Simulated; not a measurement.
# Notes on YC$_{2}$

```
Y C
1.0
    -1.84718    1.84718    3.10862
     1.84718   -1.84718    3.10862
     1.84718    1.84718   -3.10862
Y C
1 2
Direct
  0.00000 0.00000 0.00000
  0.39510 0.39510 0.00000
  0.60490 0.60490 0.00000
```

The numbers come from plane-wave PAW DFT: r2SCAN, no spin polarisation, 500 eV, 13×13×13 Γ-centred k points, fermi-dirac occupations (width 0.0343 eV). Nothing was relaxed.

Q: Is the cell too large or too small?

A: The pressure is -2.7 GPa (compression positive), so with the atoms held at these fractions the cell would first shrink. The principal stresses -5.1, -1.5, -1.5 GPa differ, so its shape would change too.

Q: Which atom feels the largest force, and which way?

A: The largest is on C2 (and as large on other atoms): 0.61 eV/Å, components (0.00, 0.00, 0.61). It makes 0° with the line to a nearest neighbour, C3 at 1.30 Å, pointing towards it.

Q: Metal or insulator?

A: It is a metal, with about 0.73 states/eV a cell as the mean within 0.25 eV of the Fermi level, mostly Y d (54 %) and C p (41 %).

Origin: a database entry at a rescaled volume.

Cost: the run behind this (3 atoms in its input) took 39 s of wall time on one thread (processor not recorded). The program was a development build.
